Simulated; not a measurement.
ZrW2 (Fd-3m)

Level of theory: DFT r2SCAN, scalar-relativistic, plane waves, PAW.

Settings: cutoff 500 eV, Γ-centred mesh 8×8×8 on the computed 6-atom cell, Gaussian smearing of 0.10 eV; no spin polarisation.

The structure is relaxed at this level of theory with its symmetry kept. Whether it is the stable form of this composition wasn't checked.

```
CELL_PARAMETERS angstrom
0.00000 3.81514 3.81514
3.81514 0.00000 3.81514
3.81514 3.81514 0.00000
ATOMIC_POSITIONS crystal
Zr 0.50000 0.50000 0.50000
Zr 0.75000 0.75000 0.75000
W 0.12500 0.12500 0.12500
W 0.62500 0.12500 0.12500
W 0.12500 0.12500 0.62500
W 0.12500 0.62500 0.12500
```

- Space group: Fd-3m (No. 227)
- Volume per atom: 124.9 bohr³
- Formation energy from the elements' standard states (uncorrected): -0.138 eV/atom
- Generalised Kohn–Sham band gap: none (metal)
- Density of states at the Fermi level: 2.33 states/eV per cell
- Löwdin character within 0.5 eV of the Fermi level: W 5d 56 %, Zr 4d 29 %, unprojected 7 %
- Bulk modulus: 221 GPa
- Its pressure derivative: 3.6
- Bader charges (e): Zr (2 in the cell) 1.54, W (4 in the cell) -0.77

Spin-orbit coupling is left out, which matters for the bands of heavy elements.

Cost: 6 runs of about 4.5 core-minutes in all, on Arm Neoverse V2 (shared hosts).